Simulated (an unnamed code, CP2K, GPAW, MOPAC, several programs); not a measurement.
## Many methods on one cell: BaMg2As2 (P-3m1)

BaMg2As2 (P-3m1) from a database structure, relaxed with r2SCAN in the unnamed code, was computed with several methods. It is trigonal, P-3m1 (No. 164); conventional cell a = 4.486 Å, c = 7.756 Å, 27.03 Å³ an atom. Ba is surrounded by 6 As at 3.35 Å; Mg is surrounded by 4 As at 2.70–2.71 Å; As is surrounded by 4 Mg at 2.70–2.71 Å and 3 Ba at 3.35 Å. No spin polarisation and no zero-point or thermal motion.

```yaml
crystal:
  lattice:
    - [4.48583, 0.00000, 0.00000]
    - [-2.24292, 3.88485, 0.00000]
    - [0.00000, 0.00000, 7.75627]
  atoms:
    - { symbol: Ba, position: [0.00000, 0.00000, 0.00000] }
    - { symbol: Mg, position: [0.66667, 0.33333, 0.37741] }
    - { symbol: Mg, position: [0.33333, 0.66667, 0.62259] }
    - { symbol: As, position: [0.66667, 0.33333, 0.72571] }
    - { symbol: As, position: [0.33333, 0.66667, 0.27429] }
```

Gaps and times are for a single point on this cell; volume and bulk modulus come from each method's own relaxation or energy curve at fixed shape, which is too stiff where a cell has free coordinates or axes. Times are rough, from shared hosts (Arm Neoverse V2), and each method has its own mesh and cell size. A double dagger marks a value from a curve with shape and coordinates held. PM7 (MOPAC) and PM6 (MOPAC): levels, charges or heat of formation failed a check of plausibility, so no values are given. PM6 (MOPAC), PM7 (MOPAC) treat a cluster of cells at its zone centre, which samples few k points: where these miss a band edge, the gap comes out too large for that reason alone. Gaps from k meshes are read at a limited set of points (mesh, symmetry points, PBE's band edges), so each method's own least gap may be somewhat smaller. xTB and the PM methods were fitted mostly to molecules, and can miss a solid's gap by electronvolts. Minimal bases can be far off for gaps. GLLB-SC's gap includes the derivative discontinuity. d marks a direct gap, i an indirect one (no mark: not told apart), a dash a value that wasn't computed or didn't pass its checks.

| method | kind | gap (eV) | own volume (Å³/atom) | bulk modulus (GPa) | atoms computed | processor time |
| --- | --- | --- | --- | --- | --- | --- |
| light PBE (260 eV, its own mesh) | light plane-wave | 1.10 i | – | – | 5 | 2.7 s |
| PBE | semilocal | 1.09 i | 27.38 | 46‡ | 5 | 8.3 s |
| PM7 (MOPAC) | semi-empirical | – | – | – | 45 | – |
| PBE/SZV (CP2K) | small basis | 0.42 d | – | – | 5 | – |
| r2SCAN | semilocal | 1.44 i | 27.03 | 50‡ | 5 | 17 s |
| PBE/DZVP (CP2K) | small basis | 1.31 i | – | – | 5 | – |
| PM6 (MOPAC) | semi-empirical | – | – | – | 45 | – |
| GLLB-SC (GPAW) | model potential | 2.28 | – | – | 5 | – |

Against r2SCAN (1.44 eV) the nearest gap at the points sampled is that of PBE/DZVP (CP2K) (-0.13 eV) and the farthest that of PBE/SZV (CP2K) (-1.02 eV). r2SCAN is only a yardstick of convenience: semilocal gaps usually lie below measured ones, which GLLB-SC and hybrids aim to mend.

Runs without a result: GFN1-xTB (tblite) (single point), GFN2-xTB (tblite) (single point).

The runs are scalar-relativistic, without spin-orbit coupling.
